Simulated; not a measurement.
The following input was run with an electronic-structure code.

```yaml
crystal:
  lattice:
    - [2.9756936806, 0.0, 0.0]
    - [-1.4878468403, 2.5770263213, 0.0]
    - [0.0, 0.0, 9.4925029798]
  atoms:
    - { symbol: Hg, position: [0.66666667, 0.33333333, 0.5] }
    - { symbol: Ti, position: [0.66666667, 0.33333333, 0.0] }
    - { symbol: Ti, position: [0.0, 0.0, 0.7455312774] }
    - { symbol: Ti, position: [0.0, 0.0, 0.2544687226] }
basis:
  ecutwfc: 420
kpoints:
  mp_grid: { grid: [18, 18, 6] }
hamiltonian:
  xc: pbesol
scf:
  occupations: { method: gaussian, width: 0.1 }
output:
  forces: true
  stress: true
  eigenvalues: true
```

Command:
```bash
dft run input.yaml --threads 1 --pin off --max-ram 1331MiB --backend cpu --events-out ev --progress --plain --runs-dir out
```

These are results of DFT PBEsol, scalar-relativistic, plane waves, PAW, not measurements.

Part of what the program printed, abridged:

```
Pseudopotentials: kind: paw
Pseudopotential: Hg, paw, valence charge 20, recommended cutoff 420 eV (normal)
Pseudopotential: Ti, paw, valence charge 12, recommended cutoff 420 eV (normal)
Functional definition: PBEsol
Crystal: 4 atoms, lattice volume = 72.793 Å³
Basis set: ecut = 420 eV, 1387 PW (Γ), exchange–correlation on 40×40×128 points (8 copies of the dense FFT grid, shifted against one another)
Bands: 34, of which v1, the nominal top of the filled ones, is band 28 counted from 1 (27 counted from 0)
Symmetry: 12 space group operations
Space group: P-6m2 (ITA 187), of the structure as read, at distance tolerance 4.2e-5 Å
k-points: 148 of 1944 (time reversal used)
Initial density: superposition of atomic densities (neutral atoms: chi_scale 0, normalization atom), corrected by the library's trained network
Initial wavefunctions: pseudopotential atomic-orbital guess
Functional: x = pbesol(κ = 0.804, μ = 0.12345679), c = pbesol(β = 0.046)
SCF iter   1: F=—  HF=-21089.516530 eV  |F-HF|=—  |Δ(HF+E_count)|=         —  Δρ=7.56e-3  dr2=6.33e-2  ethr=1.77e-3  ⟨swp⟩=3.8  Hψ=15698  notcnv=0
SCF iter   2: F=—  HF=-21089.511647 eV  |F-HF|=—  |Δ(HF+E_count)|=   4.88e-3  Δρ=3.58e-3  dr2=1.33e-2  ethr=1.13e-4  ⟨swp⟩=1.9  Hψ=6641  notcnv=0  defer=61
SCF iter   3: F=—  HF=-21089.510439 eV  |F-HF|=—  |Δ(HF+E_count)|=   1.21e-3  Δρ=7.08e-4  dr2=4.07e-4  ethr=2.37e-5  ⟨swp⟩=2.2  Hψ=6330  notcnv=0  defer=61
SCF iter   4: F=—  HF=-21089.510416 eV  |F-HF|=—  |Δ(HF+E_count)|=   2.31e-5  Δρ=1.62e-4  dr2=2.72e-5  ethr=7.27e-7  ⟨swp⟩=2.0  Hψ=6191  notcnv=0  defer=61
SCF iter   5: F=—  HF=-21089.510432 eV  |F-HF|=—  |Δ(HF+E_count)|=   1.59e-5  Δρ=3.56e-5  dr2=1.02e-6  ethr=4.86e-8  ⟨swp⟩=2.0  Hψ=6355  notcnv=0  defer=83
SCF iter   6: F=—  HF=-21089.510432 eV  |F-HF|=—  |Δ(HF+E_count)|=   9.92e-8  Δρ=9.64e-6  dr2=1.18e-7  ethr=1.79e-10  ⟨swp⟩=6.7  Hψ=19903  notcnv=0
SCF iter   7: F=-21089.510432 eV  HF=-21089.510432 eV  |F-HF|=1.65e-8  |Δ(HF+E_count)|=   1.01e-8  Δρ=2.83e-6  dr2=1.91e-8  ethr=1.79e-10  ⟨swp⟩=3.8  Hψ=14501  notcnv=0
SCF 1 converged in 7 iterations: F = -21089.510432 eV  dr2 = 1.91e-8
SCF converged after 7 iterations
Free energy (F): -21089.510432 eV
Harris-Foulkes:  -21089.510432 eV  (|F-HF|=1.65e-8)
Internal energy: -21089.485134 eV  (E = F + TS)
E sigma→0 (E₀):  -21089.497783 eV
Entropy (-TS):   -0.025298 eV (-6.325 meV/atom)
Fermi energy:    14.489011 eV
--- Per-component energies (eV) ---
  E_band       = -837.231327
  E_kinetic    = 1418.999884
  E_local      = -5539.405788  (includes V_loc(G=0)·N_el)
  E_nonlocal   = 101.826582
  E_hartree    = 2380.142469
  E_xc         = -509.778642
  E_vxc        = -627.211114  (∫ρ·V_xc dr)
  E_paw        = -12865.918114  (= ΣΔE_a)
  E_vpaw       = -951.728538  (= ΣTr[D̂ρ^β])
  E_aug_tail   = 0.001244  (compensation charges beyond the density's cutoff)
  E_ewald      = -6076.099573
  E_core_change = 0.746804  (= ΣΔE_core)
  E_smearing   = -0.025298  (= −TS)
--- Forces (eV/Å), atoms counted from 1 ---
  atom   1  Hg     0.00000000     0.00000000     0.00000000
  atom   2  Ti     0.00000000     0.00000000     0.00000000
  atom   3  Ti     0.00000000     0.00000000     1.15025278
  atom   4  Ti     0.00000000     0.00000000    -1.15025278
--- Stress (GPa, compression-positive) ---
       -2.686506       0.000000       0.000000
        0.000000      -2.686506       0.000000
        0.000000       0.000000      -4.005464
  P = ⅓ Tr σ = -3.1262 GPa (-31.262 kbar)
--- Band table (eV; the first three rows and the last of 148) ---
  k-point 0: bands = ["-101.0635", "-49.4190", "-49.4028", "-49.4028", "-42.1132", "-42.0912", "-42.0367", "-18.6670", "-18.5237", "-18.2629", "-18.2102", "-18.2102", "-18.1909", "-18.1909", "-18.1559", "-18.1559", "4.6963", "6.5941", "6.7259", "6.7259", "7.6862", "7.6862", "9.6391", "9.7672", "12.3679", "13.9850", "14.6903", "15.0366", "15.2916", "15.2916", "15.3883", "15.3883", "15.5898", "15.5898"]
  k-point 1: bands = ["-101.0635", "-49.4190", "-49.4028", "-49.4028", "-42.1131", "-42.0914", "-42.0367", "-18.6678", "-18.5224", "-18.2634", "-18.2102", "-18.2102", "-18.1908", "-18.1908", "-18.1559", "-18.1559", "4.6978", "6.6033", "6.7259", "6.7259", "7.6862", "7.6862", "9.2532", "10.2514", "12.2760", "13.9330", "14.6798", "15.0344", "15.2970", "15.2970", "15.3823", "15.3823", "15.5947", "15.5947"]
  k-point 2: bands = ["-101.0635", "-49.4190", "-49.4028", "-49.4028", "-42.1129", "-42.0916", "-42.0366", "-18.6694", "-18.5198", "-18.2644", "-18.2102", "-18.2102", "-18.1908", "-18.1908", "-18.1559", "-18.1559", "4.7008", "6.6227", "6.7259", "6.7259", "7.6862", "7.6862", "8.9580", "10.8272", "12.0012", "13.8319", "14.6683", "15.0280", "15.3132", "15.3132", "15.3641", "15.3641", "15.6059", "15.6059"]
  k-point 147: bands = ["-101.0602", "-49.4587", "-49.4582", "-49.4090", "-42.0215", "-42.0213", "-41.9885", "-18.5672", "-18.5440", "-18.5288", "-18.4796", "-18.4777", "-18.4481", "-18.4083", "-18.3418", "-18.2809", "6.5812", "6.6330", "6.7884", "6.9127", "7.1948", "12.6324", "13.2444", "13.4193", "13.4254", "13.7703", "13.8625", "13.8990", "13.9928", "14.5035", "15.0169", "15.7607", "16.0661", "16.5314"]
```

The calculation finished and met its thresholds.

Spin–orbit coupling is left out, which can shift energies with elements as heavy as these.

Time and hardware: the PBEsol single point behind this (4 atoms in its input) took 28 s on one thread (processor not recorded). The program was a development build.
